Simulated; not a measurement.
## RuRh: the effect of target pressure

Crystal: RuRh.

```xyz
2
Lattice="2.7094 0.0000 0.0000 -1.3547 2.3464 0.0000 0.0000 0.0000 4.2984" Properties=species:S:1:pos:R:3 pbc="T T T"
Rh    1.3547    0.7821    0.0000
Ru    0.0000    0.0000    2.1492
```

The cell comes from a database or a generator and needn't be the stable form of this composition.

Alike in all runs:

- Program: an electronic-structure code
- Task: relaxation of cell and atoms
- Functional: PBE
- Potentials or basis: built-in PAW
- Cutoff: 420 eV (not typed: the program's choice for these potentials)
- k mesh: 11 × 11 × 6
- Occupations: fermi-dirac, width 0.05 eV
- Spin: no spin polarisation

Each run relaxes the cell or the atoms first.

```tsv
target pressure	relaxed volume (Å³/atom)
0 GPa	13.89
2 GPa	13.80
5 GPa	13.66
10 GPa	?
20 GPa	13.08
30 GPa	12.76
```

**Question.** What does the run with target pressure 10 GPa give?

**Answer.** Relaxed volume 13.45 Å³/atom.

Worked out: In Murnaghan's law V^(-B') rises as a straight line in P. The other rows fit best with B' = 4.9, V0 = 13.89 Å³/atom and B0 = 285 GPa, which gives 13.45 Å³/atom at 10 GPa, against the run's 13.45.

Caveats: the plane-wave basis is chosen anew once the cell has moved, so the energies of steps on either side of that aren't comparable.

Time and hardware: 6 timed runs behind this (PBE cell relaxation; inputs of 2 atoms) took 4.1 to 10 s of wall time each (median 6.6 s), on 2 threads of Intel Xeon Platinum 8488C (Sapphire Rapids). Launch command: `dft run input.yaml --threads 2 --pin off --max-ram 5632MiB --backend cpu --events-out ev --progress --plain --runs-dir out`. The hosts were shared, so the times are rough. The program was a development build.
